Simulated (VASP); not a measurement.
Crystal: LaSi2.

```xyz
6
Lattice="-2.1942 2.1942 6.8051 2.1942 -2.1942 6.8051 2.1942 2.1942 -6.8051" Properties=species:S:1:pos:R:3 pbc="T T T"
La    0.0000    0.0000    6.8051
La    2.1942    0.0000    3.4025
Si    0.0000    2.1942    4.5698
Si    0.0000    0.0000    1.1673
Si    0.0000    2.1942    2.2352
Si    0.0000    0.0000   12.4429
```

The cell is a database's computed one.

- Program: VASP 6.6.1
- Task: relaxation of cell and atoms
- Functional: PBEsol
- Potentials or basis: VASP PAW PBE potentials, release 64 (La, Si)
- Cutoff: 600 eV
- k mesh: 12 × 12 × 12
- Occupations: gaussian, width 0.1 eV
- Spin: no spin polarisation

At the start: pressure -2.7 GPa; volume 21.84 Å³/atom.

Question: How do energy, volume and symmetry change on relaxing?

Answer: Over 10 steps the energy falls by 11.2 meV/atom and the volume is 20.99 Å³/atom (-3.9 %); space group I4_1/amd (No. 141, to 0.05 Å).

The path:
```csv
step,energy change (eV),largest force (eV/Å),pressure (GPa),volume (Å³)
1,0.0000,0.0375,-2.65,131.05
2,-0.0380,0.0686,1.63,124.31
3,-0.0458,0.0353,0.30,126.21
4,-0.0563,0.1093,0.15,126.15
5,-0.0614,0.2189,0.01,125.96
6,-0.0620,0.1996,0.02,126.01
7,-0.0672,0.0170,-0.05,126.04
8,-0.0672,0.0067,-0.05,126.04
9,-0.0672,0.0011,0.07,125.88
10,-0.0672,0.0033,0.02,125.94
```

Final structure:
```xyz
6
Lattice="-2.1286 2.1286 6.9484 2.1286 -2.1286 6.9484 2.1286 2.1286 -6.9484" Properties=species:S:1:pos:R:3 pbc="T T T"
La    0.0000    0.0000    6.9484
La    2.1286    0.0000    3.4742
Si    0.0000    2.1286    4.6496
Si    0.0000    0.0000    1.1754
Si    0.0000    2.1286    2.2988
Si    0.0000    0.0000   12.7214
```

Caveat: the PAW data sets were made with another functional, which shifts forces and pressure a little.

Run time: the PBEsol cell relaxation behind this (6 atoms in its input) took 3 h of wall time on one MPI rank of Intel Xeon Platinum 8175M (Skylake/Cascade Lake). The command was `mpirun -np 1 vasp_std > vasp.out`. The host was shared with other jobs, which can slow a run.
